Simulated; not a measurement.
**Ti: from pressures at one cell to lattice constants**

```
Ti
1.0
     0.00000    2.03000    2.03000
     2.03000    0.00000    2.03000
     2.03000    2.03000    0.00000
Ti
1
Direct
  0.00000 0.00000 0.00000
```

The cell is COD entry 1534878, as deposited and not checked against the literature; nothing was relaxed.

All-electron LAPW, scalar-relativistic.

Settings: a Γ-centred 15×15×15 k mesh, Fermi–Dirac smearing of 0.05 eV, basis error target 0.25 meV/atom, no spin polarisation.

With PBE, a Birch–Murnaghan fit over five volumes gives V0 = 17.39 Å³/atom, B0 = 108.4 GPa and B0′ = 3.34. At the listed cell (16.73 Å³/atom) the functionals give these pressures:

| functional | P (GPa) |
| --- | --- |
| PBE | 4.47 |
| LDA | -4.82 |
| PBEsol | -0.25 |
| r²SCAN | 4.39 |

Q: Taking the stiffness at this cell, B = B0 + B0′P = 123.3 GPa, to hold for all functionals, estimate each one's zero-pressure volume for this shape.

A: Murnaghan's form from the cell, V0 = V (1 − B0′P/B)^(−1/B0′), gives LDA 16.13, PBEsol 16.70, r²SCAN 17.38 Å³/atom, against 17.39 for PBE; in length, LDA -2.5 %, PBEsol -1.3 %, r²SCAN 0.0 % from PBE. Each functional's own stiffness differs, by 20 to 30 % at times, and the shifts of volume are uncertain by as much.

Cost: 15 timed runs behind this needed 4.5 to 11 s of wall time each (median 6.5 s), on one thread of Arm Neoverse V1 or Intel Xeon 6975P-C (Granite Rapids), where recorded. Launch command of the longest: `dft run input.yaml --threads 1 --pin off --max-ram 2048MiB --backend cpu --events-out ev --progress --plain --runs-dir out`. Some hosts were shared with other jobs. The program was a development build.
